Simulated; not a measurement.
HgS (P3_221) from a database structure at its r2SCAN+rVV10 geometry, run in a PAW code at 4 levels of theory. Non-magnetic throughout; all numbers are computed.

The PBE+SOC input:
```yaml
crystal:
  lattice:
    - [4.1601842134, 0.0, 0.0]
    - [-2.0800921067, 3.6028252132, 0.0]
    - [0.0, 0.0, 9.5359300471]
  atoms:
    - { symbol: Hg, position: [0.276972253, 0.0, 0.6666666667] }
    - { symbol: Hg, position: [0.723027747, 0.723027747, 0.0] }
    - { symbol: Hg, position: [0.0, 0.276972253, 0.3333333333] }
    - { symbol: S, position: [0.5075750126, 0.0, 0.1666666667] }
    - { symbol: S, position: [0.4924249874, 0.4924249874, 0.5] }
    - { symbol: S, position: [0.0, 0.5075750126, 0.8333333333] }
kpoints:
  mp_grid: { grid: [12, 12, 4] }
  band_path:
    path:
      - [0.0, 0.0, 0.0]
      - [0.5, 0.0, 0.0]
      - [0.3333333333, 0.3333333333, 0.0]
      - [0.0, 0.0, 0.5]
      - [0.5, 0.0, 0.5]
      - [0.3333333333, 0.3333333333, 0.5]
      - [-0.083333, 0.083333, 0.375]
    npoints: 1
hamiltonian:
  xc: pbe
scf:
  occupations: { method: fixed }
  n_extra_bands: 10
magnetization:
  noncollinear: true
  spin_orbit: true
output:
  forces: true
  stress: true
  eigenvalues: true
```

Main results, then, where recorded, the levels near the gap in eV from the Fermi energy (columns number the bands from 0), one row a point of the path (Γ, M, K, A, L, H, (-0.083, 0.083, 3/8)):
```
Crystal: 6 atoms, lattice volume = 142.928 Å³
Symmetry: 6 space group operations + 6 with time reversal
Magnetic group: BNS 154.42 (UNI 1272)
```
```
Basis set: ecut = 420 eV, 2761 PW (Γ)
k-points: 69 of 576 (time reversal used)
SCF converged after 8 iterations
Free energy (F): -44269.236201 eV
Fermi energy:    8.768304 eV
--- Forces (eV/Å), atoms counted from 1 ---
  atom   1  Hg      0.01997      0.00000      0.00000
  atom   2  Hg    -0.00999    -0.01730      0.00000
  atom   3  Hg    -0.00999      0.01730      0.00000
  atom   4  S       0.00084      0.00000      0.00000
  atom   5  S     -0.00042    -0.00072      0.00000
  atom   6  S     -0.00042      0.00072      0.00000
--- Stress (GPa, compression-positive) ---
        2.481110       0.000000       0.000000
        0.000000       2.481110       0.000000
        0.000000       0.000000       2.272519
  P = ⅓ Tr σ = 2.4116 GPa (24.116 kbar)
```
```tsv
band_68	band_69	band_70	band_71	band_72	band_73	band_74	band_75	band_76	band_77	band_78	band_79	band_80	band_81	band_82	band_83
-1.468	-1.468	-1.443	-1.443	-0.378	-0.378	-0.062	-0.062	-0.052	-0.052	1.367	1.367	3.212	3.212	3.230	3.230
-2.485	-2.485	-2.054	-2.054	-1.134	-1.134	-0.758	-0.758	-0.641	-0.641	1.650	1.650	2.895	2.895	2.940	2.940
-2.668	-2.659	-2.577	-2.577	-1.324	-1.324	-0.845	-0.845	-0.834	-0.780	2.422	2.422	2.554	2.652	2.712	2.712
-1.329	-1.329	-1.322	-1.322	-0.161	-0.161	-0.054	-0.054	-0.042	-0.042	2.211	2.211	2.265	2.265	2.913	2.913
-2.142	-2.142	-1.803	-1.803	-1.747	-1.747	-0.729	-0.729	-0.689	-0.689	1.966	1.966	2.569	2.569	3.027	3.027
-2.609	-2.459	-2.068	-2.068	-1.929	-1.928	-1.921	-1.921	-0.591	-0.591	2.601	2.601	3.282	3.282	3.340	3.340
-1.394	-1.375	-1.312	-1.302	-0.375	-0.349	-0.286	-0.253	-0.043	0.008	1.991	2.035	2.688	2.737	3.267	3.281
```

With PBE+SOC the valence top lies at k = (-0.083, 0.083, 3/8) and the conduction bottom at Γ, 1.36 eV higher; the smallest vertical gap, at Γ, is 1.42 eV.

r2SCAN. Against the first input these blocks differ (the band path and keys that only write files left aside):
```yaml
hamiltonian:
  xc: r2scan
scf:
  occupations: { method: fixed }
  n_extra_bands: 5
```
(magnetization left out)

```
Basis set: ecut = 500 eV, 3665 PW (Γ)
k-points: 69 of 576 (time reversal used)
SCF converged after 6 iterations
Free energy (F): -44202.318274 eV
Fermi energy:    8.461411 eV
--- Forces (eV/Å), atoms counted from 1 ---
  atom   1  Hg    -0.00226      0.00000      0.00000
  atom   2  Hg      0.00113      0.00196      0.00000
  atom   3  Hg      0.00113    -0.00196      0.00000
  atom   4  S       0.03145      0.00000      0.00000
  atom   5  S     -0.01573    -0.02724      0.00000
  atom   6  S     -0.01573      0.02724      0.00000
--- Stress (GPa, compression-positive) ---
        1.183077       0.000000       0.000000
        0.000000       1.183077       0.000000
        0.000000       0.000000       1.106372
  P = ⅓ Tr σ = 1.1575 GPa (11.575 kbar)
```
```tsv
band_34	band_35	band_36	band_37	band_38	band_39	band_40	band_41
-1.441	-1.303	-0.364	-0.037	-0.037	1.668	3.723	3.723
-2.472	-2.036	-1.111	-0.737	-0.639	2.006	3.335	3.365
-2.633	-2.633	-1.308	-0.805	-0.805	2.844	3.038	3.038
-1.286	-1.286	-0.114	-0.036	-0.036	2.619	2.619	3.465
-2.121	-1.762	-1.753	-0.700	-0.663	2.334	2.895	3.541
-2.553	-2.067	-1.930	-1.930	-0.550	2.944	3.702	3.702
-1.345	-1.262	-0.332	-0.257	0.006	2.381	3.119	3.818
```

With r2SCAN the valence top lies at k = (-0.083, 0.083, 3/8) and the conduction bottom at Γ, 1.66 eV higher; the smallest vertical gap, at Γ, is 1.70 eV. With the atoms held, the mean pressure is +1.16 GPa (compression positive).

Q: Another run on the same cell gave
```
Basis set: ecut = 420 eV, 2761 PW (Γ)
k-points: 14 of 72 (time reversal used)
hybrid outer 1: dexx = +3.441e-2 eV, tail = 9.16e-5 eV
hybrid outer 2: dexx = +1.036e-6 eV, tail = 5.49e-8 eV, Δε = 1.76e-3 eV, ΔF = 7.34e-4 eV/Å
hybrid SCF converged: 2 outer / 10 inner (+3 warm-up)
Free energy (F): -44158.957089 eV
Fermi energy:    8.053508 eV
--- Forces (eV/Å), atoms counted from 1 ---
  atom   1  Hg      0.01814      0.00000      0.00000
  atom   2  Hg    -0.00907    -0.01571      0.00000
  atom   3  Hg    -0.00907      0.01571      0.00000
  atom   4  S       0.16768      0.00000      0.00000
  atom   5  S     -0.08384    -0.14522      0.00000
  atom   6  S     -0.08384      0.14522      0.00000
--- Stress (GPa, compression-positive) ---
        1.382884       0.000000       0.000000
        0.000000       1.382884       0.000000
        0.000000       0.000000       0.974272
  P = ⅓ Tr σ = 1.2467 GPa (12.467 kbar)
```
```tsv
band_34	band_35	band_36	band_37	band_38	band_39	band_40	band_41
-1.387	-1.166	-0.367	0.000	0.000	2.264	4.337	4.337
-2.447	-2.033	-1.136	-0.745	-0.631	2.674	4.060	4.093
-2.715	-2.715	-1.346	-0.785	-0.785	3.562	3.797	3.797
-1.236	-1.236	-0.065	-0.002	-0.002	3.306	3.306	3.977
-2.143	-1.774	-1.725	-0.693	-0.637	3.016	3.648	4.096
-2.568	-2.092	-2.026	-2.026	-0.499	3.699	4.529	4.529
-1.297	-1.213	-0.320	-0.231	0.053	3.051	3.835	4.358
```
Which level of theory and mesh gave it?

A: It is HSE06, judged by the exchange loop and the size of the gap (a near hybrid could fit too), on 6×6×2; the blocks that differ from the first input, but for the band path:
```yaml
kpoints:
  mp_grid: { grid: [6, 6, 2] }
hamiltonian:
  xc: hse06
scf:
  occupations: { method: fixed }
  n_extra_bands: 5
```
(magnetization left out)
The HSE06 gap is indirect, 2.21 eV (k = (-0.083, 0.083, 3/8) to Γ), below the direct gap of 2.26 eV at Γ. The mean pressure at these positions is +1.2 GPa, compression counted positive. The stress of a hybrid is loosely converged here.

Q: In the first input these blocks are replaced (the band path and keys that only write files left aside):
```yaml
crystal:
  host: atoms
kpoints:
  mp_grid: { grid: [6, 6, 2] }
hamiltonian:
  xc:
    exchange: pbe
    correlation: pbe
    exx: { coeff: inverse_dielectric }
scf:
  occupations: { method: fixed }
  n_extra_bands: 5
```
(magnetization left out)
What comes out?

A:
```
ε∞ on k-mesh 6×6×4 of a primitive cell: xx 7.8088, yy 7.8088, zz 9.8380; 3/Tr ε∞, of that cell with its empty space = 0.11785162446456668
Basis set: ecut = 420 eV, 2761 PW (Γ)
k-points: 14 of 72 (time reversal used)
Exchange kernel: α = 0.1179, full range, Wigner–Seitz truncation, v(0) = 16230.7061 eV·Å³, q-mesh 6×6×2
hybrid outer 1: dexx = +5.845e-3 eV, tail = 5.56e-6 eV
hybrid outer 2: dexx = +3.657e-8 eV, tail = 1.31e-9 eV, Δε = 3.12e-4 eV, ΔF = 1.86e-4 eV/Å
hybrid SCF converged: 2 outer / 10 inner (+3 warm-up)
Free energy (F): -44148.891858 eV
Fermi energy:    8.230312 eV
--- Forces (eV/Å), atoms counted from 1 ---
  atom   1  Hg      0.01725      0.00000      0.00000
  atom   2  Hg    -0.00863    -0.01494      0.00000
  atom   3  Hg    -0.00863      0.01494      0.00000
  atom   4  S       0.04191      0.00000      0.00000
  atom   5  S     -0.02096    -0.03630      0.00000
  atom   6  S     -0.02096      0.03630      0.00000
--- Stress (GPa, compression-positive) ---
        2.151765       0.000000       0.000000
        0.000000       2.151765       0.000000
        0.000000       0.000000       1.954206
  P = ⅓ Tr σ = 2.0859 GPa (20.859 kbar)
```
```tsv
band_34	band_35	band_36	band_37	band_38	band_39	band_40	band_41
-1.382	-1.273	-0.341	-0.001	-0.001	2.104	4.134	4.134
-2.468	-2.010	-1.092	-0.718	-0.612	2.491	3.833	3.851
-2.656	-2.656	-1.296	-0.772	-0.772	3.324	3.562	3.562
-1.233	-1.233	-0.071	0.000	0.000	3.089	3.089	3.810
-2.105	-1.760	-1.713	-0.679	-0.631	2.809	3.437	3.936
-2.532	-2.052	-1.963	-1.963	-0.516	3.483	4.256	4.256
-1.292	-1.216	-0.308	-0.226	0.048	2.840	3.603	4.184
```
With DDH-PBE0 the valence top lies at k = (-0.083, 0.083, 3/8) and the conduction bottom at Γ, 2.06 eV higher; the smallest vertical gap, at Γ, is 2.10 eV. The mean pressure at these positions is +2.1 GPa, compression counted positive. (The program warns that its thresholds are loose for a hybrid's stress.)

Small level splittings and stresses of the hybrids carry the error of their coarser meshes.

Totals of different functionals, or with and without spin-orbit coupling, can't be compared.

Only the levels marked +SOC include spin-orbit coupling.

The meshes of the hybrids are coarse, so their gaps aren't converged to the digits shown.

Cost: 8 timed runs behind this (inputs of 6 atoms) needed 9.9 s to 2 min of wall time each (median 44 s), on 2 threads of AMD EPYC 7R13 (Zen 3), plus one NVIDIA H100 GPU for 3 of the runs. For example: PBE band structure, 25 s on 2 threads; r2SCAN single point, 29 s on 2 threads; HSE06 single point, 58 s on one NVIDIA H100 GPU, with 2 threads; r2SCAN+rVV10 relaxation, 1.7 min on 2 threads. Each time covers all that its run computed. The machines were shared with other jobs. The program was a development build.
